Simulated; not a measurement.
A plane-wave DFT run (scalar-relativistic PAW potentials unless the input names others): input and command.

```yaml
crystal:
  lattice:
    - [1.4458438446, -5.5387885836, 0.0]
    - [1.4458438446, 5.5387885836, 0.0]
    - [0.0, 0.0, 2.8302558918]
  atoms:
    - { symbol: Mn, position: [0.645366268, 0.354633732, 0.5], spin: 0.43 }
    - { symbol: Mn, position: [0.354633732, 0.645366268, 0.5], spin: 0.43 }
    - { symbol: Al, position: [0.0, 0.0, 0.0] }
    - { symbol: B, position: [0.7939905822, 0.2060094178, 0.0] }
    - { symbol: B, position: [0.2060094178, 0.7939905822, 0.0] }
basis:
  ecutwfc: 420
kpoints:
  mp_grid: { grid: [12, 12, 12] }
hamiltonian:
  xc: pbe
scf:
  max_iter: 100
output:
  forces: true
  eigenvalues: true
  stress: true
magnetization:
  spin_polarized: true
```

```bash
dft run input.yaml --threads 1 --pin off --max-ram 2560MiB --backend cpu --events-out ev --progress --plain --runs-dir out
```

What will the program do with this input?

The program refuses it, because of no occupation method (scf.occupations: {"method": "gaussian", "width": 0.1} → not typed). With the sound run's settings it is accepted.

Abridged log:
```
Error: YAML parse error: `scf.occupations.method` is required: fixed only where the cell keeps a band gap throughout the run, explicit beside scf.occupations.values (under evaluate: without them), else a smearing such as fermi_dirac (scf.occupations.width is optional; its entry in the input reference gives the default)
```